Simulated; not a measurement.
NMR crystallography of Li3As with Cu replacing Li: given against relaxed positions

Start: a supercell of Li3As (space group P6_3/mmc) built from a structure deposited in the COD, with all atoms left at the host's positions.

```cif
data_Li17CuAs6
_symmetry_space_group_name_H-M 'P-62m'
_symmetry_Int_Tables_number 189
_cell_length_a 7.5985
_cell_length_b 7.5985
_cell_length_c 7.8100
_cell_angle_alpha 90.000
_cell_angle_beta 90.000
_cell_angle_gamma 120.000
loop_
_atom_site_label
_atom_site_type_symbol
_atom_site_symmetry_multiplicity
_atom_site_Wyckoff_symbol
_atom_site_fract_x
_atom_site_fract_y
_atom_site_fract_z
Cu Cu 1 a 0.0000 0.0000 0.0000
Li2 Li 2 c 0.3333 0.6667 0.0000
Li4 Li 1 b 0.0000 0.0000 0.5000
Li5 Li 2 d 0.3333 0.6667 0.5000
Li7 Li 6 i 0.3333 0.3333 0.3470
Li10 Li 6 i 0.3333 0.0000 0.8470
As19 As 3 f 0.3333 0.3333 0.0000
As22 As 3 g 0.3333 0.0000 0.5000
```

One atom of each set is listed.

Computed with an electronic-structure code: DFT, PBE, plane waves and PAW, scalar-relativistic, 420 eV cutoff, Γ-centred 3×3×3 k-points, Fermi–Dirac smearing 0.01 eV.

The largest force at the start is 0.54 eV/Å. Relaxing the ions at fixed cell moves them by 0.170 Å at most (atom 11, Li) and 0.101 Å rms. End positions:

Cu (0.0000, 0.0000, 0.0000)
Li2 (0.3333, 0.6667, 0.0000)
Li4 (0.0000, 0.0000, 0.5000)
Li5 (0.3333, 0.6667, 0.5000)
Li7 (0.3383, 0.3383, 0.3350)
Li10 (0.3163, 0.0000, 0.8329)
As19 (0.3263, 0.3263, 0.0000)
As22 (0.3345, 0.0000, 0.5000)

| site | moved (Å) | first shell before | first shell after | V_zz before (10²¹ V/m²) | η before |
| --- | --- | --- | --- | --- | --- |
| Cu | 0.000 | 3 As at 2.53 Å | 3 As at 2.48 Å | 7.06 | 0.00 |
| Li2 | 0.000 | 3 As at 2.53 Å; also 6 Li at 2.80 Å | 3 As at 2.56 Å | 0.24 | 0.00 |
| Li4 | 0.000 | 3 As at 2.53 Å; also 6 Li at 2.80 Å | 3 As at 2.54 Å | 0.25 | 0.00 |
| Li5 | 0.000 | 3 As at 2.53 Å; also 6 Li at 2.80 Å | 3 As at 2.53 Å; also 6 Li at 2.83 Å | 0.25 | 0.00 |
| Li7 | 0.101 | 1 Li at 2.39 Å, 4 As at 2.71–2.80 Å | 5 Li at 2.58–2.83 Å, 4 As at 2.62–2.86 Å; also 2 Li at 2.88–2.93 Å | <0.005 | – |
| Li10 | 0.170 | 1 Li at 2.39 Å, 4 As at 2.71–2.80 Å | 4 As at 2.60–3.01 Å, 1 Li at 2.61 Å; also 5 Li at 2.82–2.93 Å | -0.032 | 0.32 |
| As19 | 0.054 | 10 Li at 2.53–2.80 Å, 1 Cu at 2.53 Å | 1 Cu at 2.48 Å, 10 Li at 2.56–3.01 Å | 4.78 | 0.85 |
| As22 | 0.009 | 11 Li at 2.53–2.80 Å | 11 Li at 2.53–2.86 Å | 2.84 | 0.12 |

Problem. What are V_zz and η after the relaxation?

Solution. 

```csv
site,V_zz after,η after,change of V_zz
Cu,8.49,0.00,+1.43
Li2,0.25,0.00,+0.01
Li4,0.25,0.00,0.00
Li5,0.26,0.00,+0.01
Li7,-0.061,0.37,-0.06
Li10,-0.091,0.66,-0.06
As19,4.66,0.96,-0.12
As22,2.15,0.31,-0.69
```

The largest change of V_zz is on Cu, from 7.06 to 8.49. In per cent, |V_zz| changes by +20 on Cu, -24 to -3 on As (all sites that start above 0.5). Where |V_zz| stays above 0.1, η moves most on As22, from 0.12 to 0.31.

The defect repeats with the cell of 24 atoms, so it feels its images: sites between two images don't show the values beside a lone defect, and zeros or small values of η there can come from the images' arrangement. As and Li carry a gradient in the pure host already, so the values there aren't the defect's effect alone. Semilocal functionals underestimate gradients at Cu(I) with two or three neighbours, in Cu₂O by a fifth to nearly a half. With these PAW files V_zz is typically within 2 to 3 % of all-electron values, but misses above 10 % occur on Li.
Before: With a gap of 0.6 eV on this mesh, small gradients can still move by 0.1 × 10²¹ V/m² or more as the k-mesh gets denser. The neighbours have not yet relaxed around the defect (largest force 0.54 eV/Å), so a real crystal will differ.
After: The relaxation keeps the site symmetry -62m of the start, so the impurity can't leave its site; a start off the site could end lower. With a gap of 0.3 eV on this mesh, small gradients can still move by 0.1 × 10²¹ V/m² or more as the k-mesh gets denser.

Cost: of two timed runs behind this (inputs of 24 atoms), the shorter took 38 s of wall time and the longer 99 s, on one thread of Arm Neoverse V2. Launch command: `dft run input.yaml --threads 1 --pin off --max-ram 2560MiB --backend cpu --events-out ev --progress --plain --runs-dir out`. The machines were shared with other jobs. The program was a development build.
